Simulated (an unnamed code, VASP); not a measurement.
# One calculation of HgSe, two programs

The input INCAR:

```
PREC = Accurate
ENCUT = 520
EDIFF = 1E-7
ISMEAR = -1
SIGMA = 0.01
LREAL = False
LASPH = True
NELM = 100
ALGO = Normal
ISIF = 2
LWAVE = False
LCHARG = True
GGA = CA
LELF = True
LVHAR = True
NBANDS = 16
```

File KPOINTS:

```
regular mesh
0
Gamma
  8 8 8
```

The input POSCAR:

```
HgSe
1.0
    0.0000000000      3.0360000000      3.0360000000
    3.0360000000      0.0000000000      3.0360000000
    3.0360000000      3.0360000000      0.0000000000
Hg Se
1 1
Direct
    0.0000000000      0.0000000000      0.0000000000
    0.7500000000      0.7500000000      0.7500000000
```

Input for the unnamed code:

```yaml
crystal:
  lattice:
    - [0.0, 3.036, 3.036]
    - [3.036, 0.0, 3.036]
    - [3.036, 3.036, 0.0]
  atoms:
    - { symbol: Hg, position: [0.0, 0.0, 0.0] }
    - { symbol: Se, position: [0.75, 0.75, 0.75] }
kpoints:
  mp_grid: { grid: [8, 8, 8] }
  band_path:
    path:
      - [0.0, 0.0, 0.0]
      - [-0.5, -0.5, 0.0]
      - [-0.375, -0.375, 0.25]
      - [-0.375, 0.0, 0.375]
      - [0.0, 0.0, 0.0]
      - [0.0, 0.0, 0.5]
      - [-0.5, -0.25, 0.25]
      - [-0.5, -0.5, 0.0]
    npoints: 5
scf:
  occupations: { method: fermi_dirac, width: 0.01 }
hamiltonian:
  xc: lda
  pseudopotentials: { kind: all_electron, lapw: { basis_error: 0.0005 } }
output:
  forces: true
  stress: true
  eigenvalues: true
```

Alike in both runs: task single point; functional LDA; k mesh 8 × 8 × 8; occupations fermi-dirac, width 0.01 eV; no spin polarisation.

```csv
,VASP,unnamed code
version,VASP 6.6.1,unnamed code
potentials or method,"VASP PAW LDA potentials, release 64 (Hg, Se)","all-electron LAPW, scalar-relativistic"
plane-wave cutoff (eV),520,see its input
```

|  | VASP | unnamed code | unnamed code less VASP |
| --- | --- | --- | --- |
| pressure (GPa) | 0.2 | -0.2 | -0.48 |

The unnamed code ran all-electron here, so the differences hold the error of VASP's frozen core and of both bases.

The runs have no spin-orbit coupling, so splittings on Hg are missing.
